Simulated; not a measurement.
Crystal: GdAg.

```
CELL_PARAMETERS angstrom
3.65300 0.00000 0.00000
0.00000 3.65300 0.00000
0.00000 0.00000 3.65300
ATOMIC_POSITIONS crystal
Gd 0.50000 0.50000 0.50000
Ag 0.00000 0.00000 0.00000
```

Base run:

| Quantity | Value |
| --- | --- |
| Program | unnamed code |
| Functional | PBEsol |
| Potentials or basis | all-electron LAPW, scalar-relativistic |
| Cutoff | 203 eV |
| Density cutoff | 812 eV |
| Basis error allowed | 0.001 eV/atom |
| k mesh | 7 × 7 × 7 |
| Occupations | fermi-dirac, width 0.05 eV |
| Spin | collinear spin, ferromagnetic start |
| Starting moments | [7.0, 0.0] μB |
| Hubbard terms | Ag d U = 2 eV, Gd f U = 2 eV |

Its results: band gap on the k mesh none (metal or under the smearing width); pressure -1.5 GPa; net moment 7.66 μB per cell; site moments Gd +7.36; Ag +0.10 μB.

Question: The run is repeated on the same cell with these changes: hubbard terms from Ag d U = 2 eV, Gd f U = 2 eV to Ag d U = 4 eV, Gd f U = 4 eV. What comes out?

Answer: Band gap on the k mesh none (metal or under the smearing width); pressure -0.4 GPa; net moment 7.74 μB per cell; site moments Gd +7.42; Ag +0.10 μB.

Caveats: the magnetic state may not be the lowest; an open f shell can end in a state above the lowest; U is the effective U less J, on atomic orbitals that reach past the spheres; spin-orbit coupling is left out, which moves the levels of the heavy elements.

Not every run made on this cell is shown here.

Of two timed runs behind this (inputs of 2 atoms), the shorter needed 73 s of wall time and the longer 75 s, on 2 threads of Intel Xeon at 2.5 GHz (Skylake/Cascade Lake). Launch command: `dft run input.yaml --threads 2 --pin off --max-ram 6144MiB --backend cpu --events-out ev --progress --plain --runs-dir out`. The hosts were shared with other jobs. The program was a development build.
